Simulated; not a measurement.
**LiMg: how the free axis answers a strain**

LiMg, Pm-3m, a = 3.431 Å. The structure is a Materials Project entry; whether it is the stable form wasn't checked. The program: PBE, PAW, 420 eV, Γ-centred 12×12×12 mesh on 2 atoms, Gaussian smearing 0.10 eV; no spin polarisation. Series: uniaxial strain along a, with b, c and atoms relaxed; x is the strain in per cent. y is the change of c in per cent of 3.431 Å.

| x (%) | y (%) |
| --- | --- |
| -6.0 | ? |
| -4.0 | 1.81 |
| -2.0 | 0.84 |
| 0.0 | 0.00 |
| 2.0 | -0.74 |
| 4.0 | -1.59 |
| 6.0 | -2.32 |

Question: Fit y = c1 x + c2 x² to the other rows, say what c1 measures, and predict the missing y.

Answer: Least squares on the rows shown. y = −0.4213 x + 0.006195 x². So −c1 = 0.421 is Poisson's ratio for this pair of axes. At x = -6.0 the fit asked for gives 2.75 %. The run gave 2.52 %, so the fit is 0.23 % too high, 4.8 % of the span of the series, against an rms of 0.04 % on the fitted rows. The row lies outside the fitted range. With a term in x³ added, a fit to the same known rows predicts 2.90 %, further off still.

Wall-clock times with 2 atoms in the input, where recorded: PBE single point, 1.1 s; PBE cell relaxation (6 runs), 12 to 16 s each. They ran on one thread (processor not recorded). This isn't a like-for-like benchmark. The program was a development build.
